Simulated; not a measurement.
# InSe (C2/m): settings compared, part 2 of 2

Earlier steps stand in the parts before.

## 10. Band structure, PBEsol, spin-orbit coupling, no magnetisation

input.yaml

```yaml
crystal:
  lattice:
    - [5.8263928781, -2.054648955, 0.0]
    - [5.8263928781, 2.054648955, 0.0]
    - [-1.723233014, 0.0, 4.7713478577]
  atoms:
    - { symbol: In, position: [0.88820325, 0.88820325, 0.04684136] }
    - { symbol: In, position: [0.11179675, 0.11179675, 0.95315864] }
    - { symbol: Se, position: [0.66092759, 0.66092759, 0.66895562] }
    - { symbol: Se, position: [0.33907241, 0.33907241, 0.33104438] }
hamiltonian:
  xc: pbesol
  pseudopotentials: { kind: paw_fr }
magnetization:
  noncollinear: true
  spin_orbit: true
kpoints:
  mp_grid: { grid: [7, 7, 6] }
  band_path:
    path:
      - [[0.0, 0.5, 0.0], [0.0, 0.0, 0.0], [0.0, 0.0, -0.5]]
      - [[0.0, 0.5, -0.5], [0.0, 0.0, 0.0], [-0.5, -0.5, 0.5]]
      - [[-0.5, 0.0, 0.5], [0.0, 0.0, 0.0], [-0.5, -0.5, 0.0]]
      - [[-0.5, 0.0, 0.0], [0.0, 0.0, 0.0]]
    npoints: 14
scf:
  occupations: { method: fermi_dirac, width: 0.05 }
  n_extra_bands: 10
output:
  forces: true
  stress: true
  eigenvalues: true
  fatbands: false
```

Potentials or basis: built-in PAW.

On the command line:

```sh
$ dft run input.yaml --threads 2 --pin off --max-ram 5632MiB --backend cpu --events-out ev --progress --plain --runs-dir out
```

Standard output:

```text
Warning: RAYON_NUM_THREADS=2 ignored (pool sized by the plan → 2); use --threads N
scf.n_extra_bands = 10 over 58 filled bands (N_el = 58.0): the run solves 68 bands
Engine: dft, aarch64-unknown-linux-gnu
Pseudopotentials: kind: paw_fr
Pseudopotential: In, paw_fr, valence charge 13, recommended cutoff 420 eV (normal), In.paw#standard-fr
Pseudopotential: Se, paw_fr, valence charge 16, recommended cutoff 420 eV (normal), Se.paw#standard-fr
Functional definition: PBEsol
  exchange = pbesol_x
  correlation = pbesol_c
non-collinear run that drives no moment, with spin-orbit: no starting moment large enough to seed its density (crystal.atoms[].spin), no starting occupations that ask for one, no magnetisation constraint and no magnetic field, so the semilocal B_xc is pinned to zero
Crystal: 4 atoms, lattice volume = 114.237 Å³
Basis set: ecut = 420 eV, 2235 PW (Γ), exchange–correlation on 90×90×72 points (8 copies of the dense FFT grid, shifted against one another)
Bands: 68, of which v1, the nominal top of the filled ones, is band 58 counted from 1 (57 counted from 0)
Symmetry: 4 space group operations + 4 with time reversal
Magnetic group: BNS 12.59 (UNI 66), of the structure as read, at distance tolerance 4.9e-5 Å
k-points: 88 of 294
Projection manifold: j_resolved (fully-relativistic pseudo-atomic orbitals)
Non-local potential: In, projectors of the file, l = 0: 2, l = 1: 4, l = 2: 4, l = 3: 4
Non-local potential: Se, projectors of the file, l = 0: 2, l = 1: 4, l = 2: 6, l = 3: 2
PAW form: soft (Blöchl's): semilocal exchange-correlation on the pseudo side does not see the compensation charge
PAW frozen core: In, regenerated for the run's functional, and the local potential with it (the file was generated under x = pbe(κ = 0.804, μ = 0.2195149727645171), c = pbe(β = 0.06672455060314922))
PAW frozen core: Se, regenerated for the run's functional, and the local potential with it (the file was generated under x = pbe(κ = 0.804, μ = 0.2195149727645171), c = pbe(β = 0.06672455060314922))
PAW one-centre angular grid: In, 590 points (default); XC on 64 Gauss nodes
PAW one-centre angular grid: Se, 590 points (default); XC on 96 Gauss nodes
Initial density: superposition of atomic densities (chi_scale 0.1, normalization cell, long waves kept (reshape's long-wave potential 0.03 eV rms))
Initial wavefunctions: pseudopotential atomic-orbital guess
Functional: x = pbesol(κ = 0.804, μ = 0.12345679012345678), c = pbesol(β = 0.046)
SCF iter   1: F=—  HF=-21906.154762 eV  |F-HF|=—  |Δ(HF+E_count)|=         —  Δρ=3.99e-2  dr2=3.23e0  dr2_m=0.00e0 (ungated)  ethr=3.10e-3  |M|=0.00e0 ∫|m|=0.00e0 μB  |m|>n=0.0e0 m-floor=0.0e0 τ_xc=0.0e0  β_m=0.30  ⟨swp⟩=7.4  Hψ=13535  notcnv=0  defer=14
preconditioner: auto → Resta (q_TF=auto, 2.437 Å⁻¹)  ε∞=3.4  [insulator: Δε(μ)=0.914 eV  Ē_g=13.957 eV  σ=0.050 eV  W_gap=1.00  n_scr=32 (ndim 8)  ℏωp=21.4 eV  f_vac=0.002  D(μ)=0.00/eV (n_scr^D=0)  ε∞_Penn≈3.4]
spin=Noncollinear: Resta preconditioning applied to the charge; magnetization (m_x, m_y, m_z) channels mix plain (no charge-response kernel on spin).
SCF iter   2: F=—  HF=-21905.505955 eV  |F-HF|=—  |Δ(HF+E_count)|=   6.49e-1  Δρ=2.50e-2  dr2=1.09e0  dr2_m=0.00e0 (ungated)  ethr=3.10e-3  |M|=0.00e0 ∫|m|=0.00e0 μB  |m|>n=0.0e0 m-floor=0.0e0 τ_xc=0.0e0  β_m=0.51  ⟨swp⟩=2.2  Hψ=3850  notcnv=0  defer=270
SCF iter   3: F=—  HF=-21905.147301 eV  |F-HF|=—  |Δ(HF+E_count)|=   3.59e-1  Δρ=7.08e-3  dr2=5.10e-2  dr2_m=0.00e0 (ungated)  ethr=1.89e-3  |M|=0.00e0 ∫|m|=0.00e0 μB  |m|>n=0.0e0 m-floor=0.0e0 τ_xc=0.0e0  β_m=0.62  ⟨swp⟩=3.0  Hψ=3993  notcnv=0  defer=270
SCF iter   4: F=—  HF=-21905.130450 eV  |F-HF|=—  |Δ(HF+E_count)|=   1.69e-2  Δρ=1.52e-3  dr2=3.75e-3  dr2_m=0.00e0 (ungated)  ethr=8.79e-5  |M|=0.00e0 ∫|m|=0.00e0 μB  |m|>n=0.0e0 m-floor=0.0e0 τ_xc=0.0e0  β_m=0.67  ⟨swp⟩=2.2  Hψ=4711  notcnv=0  defer=286
SCF iter   5: F=—  HF=-21905.130574 eV  |F-HF|=—  |Δ(HF+E_count)|=   1.24e-4  Δρ=5.04e-4  dr2=3.21e-4  dr2_m=0.00e0 (ungated)  ethr=6.47e-6  |M|=0.00e0 ∫|m|=0.00e0 μB  |m|>n=0.0e0 m-floor=0.0e0 τ_xc=0.0e0  β_m=0.84  ⟨swp⟩=2.9  Hψ=5234  notcnv=0  defer=286
SCF iter   6: F=—  HF=-21905.130793 eV  |F-HF|=—  |Δ(HF+E_count)|=   2.18e-4  Δρ=1.42e-4  dr2=2.48e-5  dr2_m=0.00e0 (ungated)  ethr=5.53e-7  |M|=0.00e0 ∫|m|=0.00e0 μB  |m|>n=0.0e0 m-floor=0.0e0 τ_xc=0.0e0  β_m=0.81  ⟨swp⟩=2.9  Hψ=5369  notcnv=0  defer=286
SCF iter   7: F=—  HF=-21905.130831 eV  |F-HF|=—  |Δ(HF+E_count)|=   3.84e-5  Δρ=3.63e-5  dr2=1.44e-6  dr2_m=0.00e0 (ungated)  ethr=4.27e-8  |M|=0.00e0 ∫|m|=0.00e0 μB  |m|>n=0.0e0 m-floor=0.0e0 τ_xc=0.0e0  β_m=0.90  ⟨swp⟩=2.0  Hψ=4529  notcnv=0  defer=286
SCF iter   8: F=-21905.130833 eV  HF=-21905.130833 eV  |F-HF|=8.16e-9  |Δ(HF+E_count)|=   1.79e-6  Δρ=6.91e-6  dr2=6.75e-8  dr2_m=0.00e0 (ungated)  ethr=1.72e-10  |M|=0.00e0 ∫|m|=0.00e0 μB  |m|>n=0.0e0 m-floor=0.0e0 τ_xc=0.0e0  ⟨swp⟩=9.8  Hψ=16175  notcnv=0
SCF 1 converged in 8 iterations: F = -21905.130833 eV  dr2 = 6.75e-8
NSCF: frozen V_eff on 102 k-points
SCF converged after 8 iterations
Magnetization: |M| = 0.0000 μB,  M = (+0.0000, +0.0000, +0.0000) μB
Absolute magnetization: 0.0000 μB (∫|m|)
  site 0: m = (+0.0000, +0.0000, +0.0000) μB, |m| = 0.0000 μB  (R = 1.11 Å)
  site 1: m = (+0.0000, +0.0000, +0.0000) μB, |m| = 0.0000 μB  (R = 1.11 Å)
  site 2: m = (+0.0000, +0.0000, +0.0000) μB, |m| = 0.0000 μB  (R = 1.11 Å)
  site 3: m = (+0.0000, +0.0000, +0.0000) μB, |m| = 0.0000 μB  (R = 1.11 Å)
Free energy (F): -21905.130833 eV
Harris-Foulkes:  -21905.130833 eV  (|F-HF|=8.16e-9)
Internal energy: -21905.130832 eV  (E = F + TS)
E sigma→0 (E₀):  -21905.130832 eV
Entropy (-TS):   -0.000001 eV (-0.000 meV/atom)
Fermi energy:    7.617458 eV
--- Per-component energies (eV) ---
  E_band       = -901.080614
  E_kinetic    = 722.111849
  E_local      = -7773.082601  (includes V_loc(G=0)·N_el)
  E_nonlocal   = -447.763015
  E_hartree    = 3581.445702
  E_xc         = -632.715977
  E_vxc        = -394.598876  (∫ρ·V_xc dr)
  E_paw        = -11908.807665  (= ΣΔE_a)
  E_vpaw       = -170.640032  (= ΣTr[D̂ρ^β])
  E_aug_tail   = -0.001165  (compensation charges beyond the density's cutoff)
  E_ewald      = -5448.820425
  E_core_change = 2.502464  (= ΣΔE_core)
  E_smearing   = -0.000001  (= −TS)
  E_closure    = -0.000000  (closes the sum)
  Σ components = -21905.130833   (vs F -21905.130833, Δ=0.00e0)
--- Forces (eV/Å), atoms counted from 1 ---
  atom   1  In    -0.02873689     0.00000000    -0.00758284
  atom   2  In     0.02873689    -0.00000000     0.00758284
  atom   3  Se     0.01101401     0.00000000    -0.05854120
  atom   4  Se    -0.01101401    -0.00000000     0.05854120
  max |Σ_I F_I| component: 0.00e0 eV/Å
--- Stress (GPa, compression-positive) ---
       -1.490478       0.000000       0.009623
        0.000000      -1.141001       0.000000
        0.009623       0.000000      -0.936062
  P = ⅓ Tr σ = -1.1892 GPa (-11.892 kbar)
--- Band table (eV; the first three rows and the last of 88) ---
  k-point 0: bands = ["-40.5340", "-40.5340", "-40.5338", "-40.5338", "-40.5078", "-40.5078", "-40.5076", "-40.5076", "-39.6450", "-39.6450", "-39.6448", "-39.6448", "-39.6233", "-39.6233", "-39.6229", "-39.6229", "-39.6109", "-39.6109", "-39.6108", "-39.6108", "-7.6460", "-7.6460", "-7.5951", "-7.5951", "-7.5116", "-7.5116", "-7.5087", "-7.5087", "-6.8251", "-6.8251", "-6.7505", "-6.7505", "-6.6891", "-6.6891", "-6.6849", "-6.6849", "-6.5802", "-6.5802", "-6.5002", "-6.5002", "-6.1049", "-6.1049", "-4.4242", "-4.4242", "2.3458", "2.3458", "3.2288", "3.2288", "3.3393", "3.3393", "4.7560", "4.7560", "5.1224", "5.1224", "5.6340", "5.6340", "5.9768", "5.9768", "9.6969", "9.6969", "10.0065", "10.0065", "10.6161", "10.6161", "11.8522", "11.8522", "12.4942", "12.4942"]
  k-point 1: bands = ["-40.5340", "-40.5340", "-40.5338", "-40.5338", "-40.5078", "-40.5078", "-40.5076", "-40.5076", "-39.6450", "-39.6450", "-39.6448", "-39.6448", "-39.6232", "-39.6232", "-39.6229", "-39.6229", "-39.6109", "-39.6109", "-39.6108", "-39.6108", "-7.6484", "-7.6484", "-7.5946", "-7.5946", "-7.5115", "-7.5115", "-7.5083", "-7.5083", "-6.8299", "-6.8299", "-6.7500", "-6.7500", "-6.6899", "-6.6899", "-6.6844", "-6.6844", "-6.5797", "-6.5797", "-6.5018", "-6.5018", "-6.0080", "-6.0080", "-4.5321", "-4.5321", "2.0726", "2.0726", "2.9332", "2.9332", "3.6230", "3.6230", "5.0163", "5.0163", "5.2439", "5.2439", "5.8795", "5.8795", "6.1854", "6.1854", "9.1396", "9.1396", "9.4151", "9.4151", "11.0631", "11.0631", "11.5059", "11.5059", "12.4327", "12.4327"]
  k-point 2: bands = ["-40.5340", "-40.5340", "-40.5338", "-40.5338", "-40.5077", "-40.5077", "-40.5076", "-40.5076", "-39.6450", "-39.6450", "-39.6448", "-39.6448", "-39.6232", "-39.6232", "-39.6230", "-39.6230", "-39.6109", "-39.6109", "-39.6108", "-39.6108", "-7.6528", "-7.6528", "-7.5938", "-7.5938", "-7.5112", "-7.5112", "-7.5077", "-7.5077", "-6.8373", "-6.8373", "-6.7494", "-6.7494", "-6.6904", "-6.6904", "-6.6840", "-6.6840", "-6.5791", "-6.5791", "-6.5048", "-6.5048", "-5.7582", "-5.7582", "-4.8056", "-4.8056", "1.6613", "1.6613", "2.5554", "2.5554", "4.2558", "4.2558", "5.1986", "5.1986", "5.7250", "5.7250", "5.9960", "5.9960", "6.5480", "6.5480", "8.5003", "8.5003", "8.8120", "8.8120", "11.0250", "11.0250", "11.1409", "11.1409", "13.0700", "13.0700"]
  k-point 87: bands = ["-40.5339", "-40.5339", "-40.5339", "-40.5339", "-40.5077", "-40.5077", "-40.5076", "-40.5076", "-39.6449", "-39.6449", "-39.6449", "-39.6449", "-39.6231", "-39.6231", "-39.6230", "-39.6230", "-39.6109", "-39.6109", "-39.6108", "-39.6108", "-7.6653", "-7.6653", "-7.5715", "-7.5715", "-7.5261", "-7.5261", "-7.5087", "-7.5087", "-6.9316", "-6.9316", "-6.7544", "-6.7544", "-6.6617", "-6.6617", "-6.6431", "-6.6431", "-6.6231", "-6.6231", "-6.5009", "-6.5009", "-5.5693", "-5.5693", "-4.6449", "-4.6449", "1.1040", "1.1040", "2.2257", "2.2257", "4.1697", "4.1697", "4.4080", "4.4080", "5.8427", "5.8427", "6.4595", "6.4595", "6.7798", "6.7798", "9.0554", "9.0554", "10.5325", "10.5325", "10.7147", "10.7147", "11.3473", "11.3473", "12.6297", "12.6297"]
```

It took 2.3 min on 2 threads of Arm Neoverse V2, shared host; peak memory 1.3 GiB.

Results:

```
Free energy             : -21905.1308 eV
Pressure                : -1.2 GPa
Largest force           : 0.060 eV/Å
Band gap on the k mesh  : 1.05 eV, indirect (least direct gap 1.13 eV)
Band gap along the path : 1.06 eV, indirect (least direct gap 1.30 eV)
```

Forces in eV/Å, atoms in the order of the input:
```
In  -0.029  0.000 -0.008
In   0.029  0.000  0.008
Se   0.011  0.000 -0.059
Se  -0.011  0.000  0.059
```

Levels at the corners of the path, in eV from the valence-band top:
```
point  band 56  band 57  band 58  band 59  band 60  band 61
    X    -1.59    -1.17    -1.17     1.59     1.59     2.38
    Γ    -1.43    -1.09    -1.09     2.63     2.63     2.94
    Y    -1.04    -0.39    -0.39     1.06     1.06     2.02
    L    -2.12    -1.30    -1.30     2.42     2.42     3.34
    Γ    -1.43    -1.09    -1.09     2.63     2.63     2.94
    Z    -0.74    -0.45    -0.45     2.11     2.11     2.94
    N    -2.12    -1.30    -1.30     2.42     2.42     3.34
    Γ    -1.43    -1.09    -1.09     2.63     2.63     2.94
    M    -0.69    -0.03    -0.03     1.45     1.45     2.56
    R    -1.59    -1.17    -1.17     1.59     1.59     2.38
    Γ    -1.43    -1.09    -1.09     2.63     2.63     2.94
```

Caveat: the PAW data sets come from PBE, with cores solved anew for the run's functional, which leaves a small shift of forces and pressure.
